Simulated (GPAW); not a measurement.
# SiRu (Pm-3m) in GPAW: further runs

Runs on SiRu. Level: PBE. Tasks: single point.

All numbers are computed with GPAW 26.7.0; they aren't measurements. Logs are shortened: lines on timing, memory, paths and dates and some standing lists are left out, and cuts for length are marked. The log counts tension as positive stress, the text compression.

### 1 The crystal as given

The structure is cubic, space group Pm-3m (No. 221). Conventional cell: a = 2.916 Å, b = 2.916 Å, c = 2.916 Å, α = 90.00°, β = 90.00°, γ = 90.00°. Around Ru (site symmetry m-3m) lie 8 Si at 2.53 Å. Around Si (site symmetry m-3m) lie 8 Ru at 2.53 Å.

The cell comes from a database or a generator and needn't be the stable form of this composition.

### 2 Single point, PBE

Contents of run.py:

```python
from ase import Atoms
from ase.dft.bandgap import bandgap
from ase.io import write
from ase.units import GPa
from gpaw import GPAW, PW

atoms = Atoms(['Ru', 'Si'],
              cell=[[2.91612407, 0.0, 0.0],
                    [0.0, 2.91612407, 0.0],
                    [0.0, 0.0, 2.91612407]],
              scaled_positions=[[0.0, 0.0, 0.0],
                                [0.5, 0.5, 0.5]],
              pbc=True)

calc = GPAW(mode=PW(450),
            xc='PBE',
            kpts={'size': (7, 7, 7), 'gamma': True},
            occupations={'name': 'fermi-dirac', 'width': 0.05},
            nbands=20,
            maxiter=120,
            txt='gpaw.txt')
atoms.calc = calc
energy = atoms.get_potential_energy()
forces = atoms.get_forces()
stress = atoms.get_stress()
calc.write('gs.gpw')
write('result.traj', atoms)
print(f'Energy: {energy:.6f} eV')
print('Forces (eV/A):')
print(forces.round(4))
print('Stress (GPa):', (stress / GPa).round(3))
print('Fermi level:', round(calc.get_fermi_level(), 4), 'eV')
print(f'Gap: {bandgap(calc)[0]:.4f} eV, direct: {bandgap(calc, direct=True)[0]:.4f} eV')
```

Potentials or basis: GPAW PAW data sets (gpaw-data 1.2.1), pw.

Command:

```sh
$ OMP_NUM_THREADS=1 python run.py
```

gpaw.txt:

```text
__  _  _
 | _ |_)|_||  |
 |__||  | ||/\| - 26.7.0

Input parameters:
  mode=PW(ecut=450.00000000000006),
  kpts=MonkhorstPack(size=(7, 7, 7), gamma=True),
  maxiter=120,
  nbands=20,
  occupations=Occupations(name='fermi-dirac', width=0.05),
  xc=XC(name='PBE')

Diagonalizing LCAO Hamiltonian
Converting LCAO to pw mode
   .------.
  /|      |
 * |      |
 | | Si   |
 | .------.
 |/      /
 Ru-----*

Atoms  # Å, Bohr magnetons
|   | symbol |        x |        y |        z |    initial magnetic moments |
|---|--------|----------|----------|----------|-----------------------------|
| 0 |     Ru | 0.000000 | 0.000000 | 0.000000 | ( 0.0000,  0.0000,  0.0000) |
| 1 |     Si | 1.458062 | 1.458062 | 1.458062 | ( 0.0000,  0.0000,  0.0000) |

Unit cell  # Å
| periodic |        x |        y |        z |  lengths |    angles |
|----------|----------|----------|----------|----------|-----------|
|      yes | 2.916124 | 0.000000 | 0.000000 | 2.916124 | 90.000000 |
|      yes | 0.000000 | 2.916124 | 0.000000 | 2.916124 | 90.000000 |
|      yes | 0.000000 | 0.000000 | 2.916124 | 2.916124 | 90.000000 |

Number of symmetries: 48
Symmetry operations  # r_c * U_cc + t_c -> r_c
|    | kind |            matrix            |
|----|------|------------------------------|
|  0 |  E   |  1, 0, 0,  0, 1, 0,  0, 0, 1 |
|  1 |  σ   |  1, 0, 0,  0, 1, 0,  0, 0,-1 |
|  2 |  σ   |  1, 0, 0,  0, 0, 1,  0, 1, 0 |
|  3 |  C4  |  1, 0, 0,  0, 0, 1,  0,-1, 0 |
|  4 |  C4  |  1, 0, 0,  0, 0,-1,  0, 1, 0 |
|  5 |  σ   |  1, 0, 0,  0, 0,-1,  0,-1, 0 |
|  6 |  σ   |  1, 0, 0,  0,-1, 0,  0, 0, 1 |
|  7 |  C2  |  1, 0, 0,  0,-1, 0,  0, 0,-1 |
|  8 |  σ   |  0, 1, 0,  1, 0, 0,  0, 0, 1 |
|  9 |  C2  |  0, 1, 0,  1, 0, 0,  0, 0,-1 |
| 10 |  C3  |  0, 1, 0,  0, 0, 1,  1, 0, 0 |
| 11 |  S6  |  0, 1, 0,  0, 0, 1, -1, 0, 0 |
| 12 |  S6  |  0, 1, 0,  0, 0,-1,  1, 0, 0 |
| 13 |  C3  |  0, 1, 0,  0, 0,-1, -1, 0, 0 |
| 14 |  C4  |  0, 1, 0, -1, 0, 0,  0, 0, 1 |
| 15 |  S4  |  0, 1, 0, -1, 0, 0,  0, 0,-1 |
| 16 |  C3  |  0, 0, 1,  1, 0, 0,  0, 1, 0 |
| 17 |  S6  |  0, 0, 1,  1, 0, 0,  0,-1, 0 |
| 18 |  σ   |  0, 0, 1,  0, 1, 0,  1, 0, 0 |
| 19 |  C4  |  0, 0, 1,  0, 1, 0, -1, 0, 0 |
| 20 |  C2  |  0, 0, 1,  0,-1, 0,  1, 0, 0 |
| 21 |  S4  |  0, 0, 1,  0,-1, 0, -1, 0, 0 |
| 22 |  S6  |  0, 0, 1, -1, 0, 0,  0, 1, 0 |
| 23 |  C3  |  0, 0, 1, -1, 0, 0,  0,-1, 0 |
| 24 |  S6  |  0, 0,-1,  1, 0, 0,  0, 1, 0 |
| 25 |  C3  |  0, 0,-1,  1, 0, 0,  0,-1, 0 |
| 26 |  C4  |  0, 0,-1,  0, 1, 0,  1, 0, 0 |
| 27 |  σ   |  0, 0,-1,  0, 1, 0, -1, 0, 0 |
| 28 |  S4  |  0, 0,-1,  0,-1, 0,  1, 0, 0 |
| 29 |  C2  |  0, 0,-1,  0,-1, 0, -1, 0, 0 |
| 30 |  C3  |  0, 0,-1, -1, 0, 0,  0, 1, 0 |
| 31 |  S6  |  0, 0,-1, -1, 0, 0,  0,-1, 0 |
| 32 |  C4  |  0,-1, 0,  1, 0, 0,  0, 0, 1 |
| 33 |  S4  |  0,-1, 0,  1, 0, 0,  0, 0,-1 |
| 34 |  S6  |  0,-1, 0,  0, 0, 1,  1, 0, 0 |
| 35 |  C3  |  0,-1, 0,  0, 0, 1, -1, 0, 0 |
| 36 |  C3  |  0,-1, 0,  0, 0,-1,  1, 0, 0 |
| 37 |  S6  |  0,-1, 0,  0, 0,-1, -1, 0, 0 |
| 38 |  σ   |  0,-1, 0, -1, 0, 0,  0, 0, 1 |
| 39 |  C2  |  0,-1, 0, -1, 0, 0,  0, 0,-1 |
| 40 |  σ   | -1, 0, 0,  0, 1, 0,  0, 0, 1 |
| 41 |  C2  | -1, 0, 0,  0, 1, 0,  0, 0,-1 |
| 42 |  C2  | -1, 0, 0,  0, 0, 1,  0, 1, 0 |
| 43 |  S4  | -1, 0, 0,  0, 0, 1,  0,-1, 0 |
| 44 |  S4  | -1, 0, 0,  0, 0,-1,  0, 1, 0 |
| 45 |  C2  | -1, 0, 0,  0, 0,-1,  0,-1, 0 |
| 46 |  C2  | -1, 0, 0,  0,-1, 0,  0, 0, 1 |
| 47 |  i   | -1, 0, 0,  0,-1, 0,  0, 0,-1 |

BZ-sampling:
  Number of BZ points: 343
  Number of IBZ points: 20

  Monkhorst-Pack size: [7, 7, 7]
  Monkhorst-Pack shift: [0, 0, 0]

K-points  # in reciprocal-cell coordinates
|     |                                coordinates |     weight |
|-----|--------------------------------------------|------------|
|   0 | (  0.00000000,   0.00000000,   0.00000000) | 0.00291545 |
|   1 | (  0.14285714,   0.00000000,   0.00000000) | 0.01749271 |
|   2 | (  0.14285714,   0.14285714,   0.00000000) | 0.03498542 |
|   3 | (  0.14285714,   0.14285714,   0.14285714) | 0.02332362 |
|   4 | (  0.28571429,   0.00000000,   0.00000000) | 0.01749271 |
|   5 | (  0.28571429,   0.14285714,   0.00000000) | 0.06997085 |
|   6 | (  0.28571429,   0.14285714,   0.14285714) | 0.06997085 |
|   7 | (  0.28571429,   0.28571429,   0.00000000) | 0.03498542 |
|   8 | (  0.28571429,   0.28571429,   0.14285714) | 0.06997085 |
|   9 | (  0.28571429,   0.28571429,   0.28571429) | 0.02332362 |
| ... |                                            |            |
|  19 | (  0.42857143,   0.42857143,   0.42857143) | 0.02332362 |

Plane wave coefficients: 543
Cutoff: 450.00000000000006 eV

Spin-components: 1 (collinear spins)
Bands:           20
Projectors:      11
Spin-degeneracy: 2
Datatype:        complex128

Parallelization:
  kpt:    1
  domain: 1
  band:   1

Density:
  Valence electrons: 20.0
  Components: 1
  Grid points: [15 15 15]
  Charge: 0.0  # |e|

Potential:
  Grid points: [15 15 15]

species:
  Ru:
    name:    Ruthenium
    Z:       44.0
    valence: 16
    core:    28
    charge:  0.0  # [|e|]
    compensation charges:
      type: gauss
      rc: 0.39  # [Å]
      lmax: 2
    cutoffs:
      filter: 2.16  # [Å]
      core: 1.30  # [Å]
    projectors
    | kind |    occ | energy [eV] | rcut [Å] |
    |------|--------|-------------|----------|
    |   4s |  2.000 |     -76.316 |    1.281 |
    |   5s |  1.000 |      -4.236 |    1.281 |
    |   4p |  6.000 |     -46.423 |    1.286 |
    |   5p |  0.000 |      -0.913 |    1.286 |
    |   4d |  7.000 |      -5.203 |    1.254 |
    |    d |        |      22.008 |    1.254 |

    Using partial waves for Ru as LCAO basis

  Si:
    name:    Silicon
    Z:       14.0
    valence: 4
    core:    10
    charge:  0.0  # [|e|]
    compensation charges:
      type: gauss
      rc: 0.33  # [Å]
      lmax: 2
    cutoffs:
      filter: 1.86  # [Å]
      core: 2.06  # [Å]
    projectors
    | kind |    occ | energy [eV] | rcut [Å] |
    |------|--------|-------------|----------|
    |   3s |  2.000 |     -10.812 |    1.058 |
    |   3p |  2.000 |      -4.081 |    1.058 |
    |    s |        |      16.399 |    1.058 |
    |    p |        |      23.130 |    1.058 |
    |    d |        |       0.000 |    1.058 |

    Using partial waves for Si as LCAO basis

Reference energy: -131131.469233  # eV

eigensolver:
  PPCG
  Converge bands: occupied
  niter=2

density mixing:
  MSR1-Mixer
  Pratt-step length: 0.05
  Maximum mixing coefficient: 0.75
  Old densities: 10
  SVD Regularization: 0.005
  Good broyden scale: 1.0
  Trust region scale: 1.0
  Backstep threshold: 4.0
  History deletion threshold: 6.0
  Fourier metric: weight=20.0, sigma=0.015

occupation numbers:
  Fermi-Dirac:
    width: 0.0500  # eV

poisson solver:
  ecut: 3600.0000000000005  # eV

xc functional:
  name: PBE with 2 nearest neighbor stencil

convergence criteria:
- Maximum [total energy] change in last 3 cyles: 0.0005 eV / valence electron
- Maximum integral of absolute [dens]ity change: 0.0001 electrons / valence electron
- Maximum integral of absolute [eigenst]ate change: 4e-08 eV^2 / valence electron
maximum number of iterations: 120

SCF iterations
|iter     | |      energy | eigst |  dens |
|---------|-|-------------|-------|-------|
|iter:   1| |  -16.831185 | +0.45 |       |
|iter:   2| |  -16.541099 | -2.54 | -1.04 |
|iter:   3| |  -15.987854 | -1.83 | -1.12 |
|iter:   4| |  -15.979097 | -3.37 | -1.69 |
|iter:   5| |  -15.977956c| -3.60 | -1.91 |
|iter:   6| |  -15.978187c| -4.86 | -2.71 |
|iter:   7| |  -15.978210c| -5.75 | -3.31 |
|iter:   8| |  -15.978213c| -7.99c| -4.12c|

Converged in 8 steps
Energy contributions relative to reference atoms: (reference = -131131.469233)

Energy contributions:
  Kinetic:           8.441545
  Coulomb:          -8.352556
  Zero:             -0.256278
  External:          0.000000
  Xc:              -15.806955
  Entropy:          -0.007937
  Spinorbit:         0.000000
  ----------------------------
  Free energy:     -15.982182
  Extrapolated:    -15.978213

dipole moment: (-10.124429, -10.124429, -10.124429)  # |e|*Ang

Fermi level: 13.208
Eigenvalues  # (at kpt = [0.000, 0.000, 0.000])
| band index |      eig [eV] | occ [0-2] |
|------------|---------------|-----------|
|          0 |       -59.571 |     2.000 |
|        ... |               |           |
|          2 |       -29.538 |     2.000 |
|          3 |       -29.538 |     2.000 |
|          4 |         0.174 |     2.000 |
|          5 |         8.218 |     2.000 |
|          6 |         8.218 |     2.000 |
|          7 |        12.436 |     2.000 |
|          8 |        12.436 |     2.000 |
|          9 |        12.436 |     2.000 |
|         10 |        16.022 |     0.000 |
|         11 |        16.022 |     0.000 |
|         12 |        16.022 |     0.000 |
|         13 |        22.732 |     0.000 |
|         14 |        22.732 |     0.000 |
|         15 |        24.939 |     0.000 |
|         16 |        32.735 |     0.000 |
|         17 |        32.758 |     0.000 |
|        ... |               |           |
|         19 |        32.759 |     0.000 |

No gap
No difference between direct/indirect transitions

Forces  # eV/Ang
|        x |        y |        z |
|----------|----------|----------|
| -0.00000 | -0.00000 | -0.00000 |  # Ru   0
|  0.00000 | -0.00000 |  0.00000 |  # Si   1

Stress tensor  # eV/Ang^3
|         x |         y |         z |
|-----------|-----------|-----------|
| -0.042611 |  0.000000 |  0.000000 |
|  0.000000 | -0.042611 |  0.000000 |
|  0.000000 |  0.000000 | -0.042611 |

# Writing to gs.gpw (mode='')
```

It took 5.5 s on 1 thread of Arm Neoverse V1, shared host; peak memory 0.13 GiB.

Results:

| Quantity | Value |
| --- | --- |
| Free energy | -15.9822 eV |
| Pressure | 6.8 GPa |
| Band gap on the k mesh | none (metal or under the smearing width) |

Caveat: the cutoff is short for stress and forces, so pressures can be off by a GPa or more.

### 3 Single point, PBE

run.py, as its differences from that of step 2:

```diff
@@ -1,4 +1,3 @@
-from ase import Atoms
 from ase.dft.bandgap import bandgap
-from ase.io import write
+from ase.io import read, write
 from ase.units import GPa
@@ -6,11 +5,5 @@
 
-atoms = Atoms(['Ru', 'Si'],
-              cell=[[2.91612407, 0.0, 0.0],
-                    [0.0, 2.91612407, 0.0],
-                    [0.0, 0.0, 2.91612407]],
-              scaled_positions=[[0.0, 0.0, 0.0],
-                                [0.5, 0.5, 0.5]],
-              pbc=True)
+atoms = read('SiRu.xyz')
 
-calc = GPAW(mode=PW(450),
+calc = GPAW(mode=PW(500),
             xc='PBE',
```

Contents of SiRu.xyz:

```xyz
2
Lattice="2.9161240700 0.0000000000 0.0000000000 0.0000000000 2.9161240700 0.0000000000 0.0000000000 0.0000000000 2.9161240700" Properties=species:S:1:pos:R:3 pbc="T T T"
Ru     0.0000000000      0.0000000000      0.0000000000
Si     1.4580620350      1.4580620350      1.4580620350
```

Potentials or basis: GPAW PAW data sets (gpaw-data 1.2.1), pw.

Command:

```sh
$ OMP_NUM_THREADS=1 python run.py
```

It took 5.6 s on 1 thread of Arm Neoverse V1, shared host; peak memory 0.13 GiB.

Results (log left out):

```
Free energy            : -16.0044 eV
Pressure               : 7.5 GPa
Band gap on the k mesh : none (metal or under the smearing width)
```

Levels at points of the mesh, in eV from the Fermi level:
```csv
k point,band 7,band 8,band 9,band 10,band 11,band 12,band 13,band 14
"(0.00, 0.00, 0.00)",-4.99,-0.77,-0.77,-0.77,2.81,2.81,2.81,9.52
```

Caveat: the cutoff is short for stress and forces, so pressures can be off by a GPa or more.
